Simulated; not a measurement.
# CuF2 (P2_1/c): a single-point run

The task is a single-point run on CuF2 (P2_1/c). The structure is shown as the input types it.

Program: an electronic-structure code. Level of theory: DFT r2SCAN, scalar-relativistic, plane waves, PAW. These are calculated values, not measurements.

2 further runs of the same task are left out: 2 that didn't finish. Runs told in other sessions of the task aren't counted.

## Step 1: The structure to begin with

The structure is monoclinic, space group P2_1/c (No. 14). The conventional cell has a = 2.675 Å, b = 3.619 Å, c = 4.241 Å, α = 90.00°, β = 120.86°, γ = 90.00°. Cu (site symmetry -1) has 6 F at 1.52 to 1.88 Å in its first shell of neighbours. F (site symmetry 1) has 3 Cu at 1.52 to 1.88 Å in its first shell of neighbours.

Structure file:

```xyz
6
Lattice="2.6750 0.0000 0.0229 0.0000 3.6187 0.0000 -2.2064 0.0000 3.6221" Properties=species:S:1:pos:R:3 pbc="T T T"
Cu    0.0000    0.0000    0.0000
Cu   -1.1032    1.8094    1.8110
F     0.0207    1.0900    1.0579
F     1.5510    2.8994    0.7760
F     0.4478    2.5287    2.5870
F    -1.0825    0.7193    2.8690
```

## Step 2: Input and run

Contents of input.yaml:

```yaml
crystal:
  lattice:
    - [2.67496946, 3.0e-08, 0.02287068]
    - [4.0e-08, 3.61870186, 3.0e-08]
    - [-2.20642571, 1.0e-08, 3.62209607]
  atoms:
    - { symbol: Cu, position: [0.0, 0.0, 0.0], spin: 1.0 }
    - { symbol: Cu, position: [0.0, 0.5, 0.5], spin: -1.0 }
    - { symbol: F, position: [0.2473773611, 0.3012140716, 0.2905115391] }
    - { symbol: F, position: [0.7526226365, 0.8012140851, 0.20948846] }
    - { symbol: F, position: [0.7526226389, 0.6987859284, 0.7094884609] }
    - { symbol: F, position: [0.2473773635, 0.1987859149, 0.79051154] }
basis:
  ecutwfc: 500
  ecutrho_ratio: 4
kpoints:
  mp_grid: { grid: [10, 6, 6] }
hamiltonian:
  xc: r2scan
scf:
  occupations: { method: gaussian, width: 0.05 }
  max_iter: 75
output:
  forces: true
  stress: true
magnetization:
  spin_polarized: true
```

On the command line:

```console
$ dft run input.yaml --threads 4 --pin off --max-ram 7168MiB --backend cpu --events-out ev --progress --plain --runs-dir out
```

What happens when this is run?

This run ends as converged, with warnings (stability check not made). It gives a pressure of 381 GPa and a largest force of 7.3 eV/Å, which is large; a structure far from rest gives such values too, whatever the setting.

The structure was scaled down until the atoms press into each other. The shortest distance in the input is 1.52 Å, between atoms 1 (Cu) and 3 (F).

What to do: restore the intended size.

Run times: of two timed runs behind this (inputs of 6 atoms), the shorter needed 23 s of wall time and the longer 1.9 min, on 4 threads of Arm Neoverse V2. The hosts were shared with other jobs. The program was a development build.
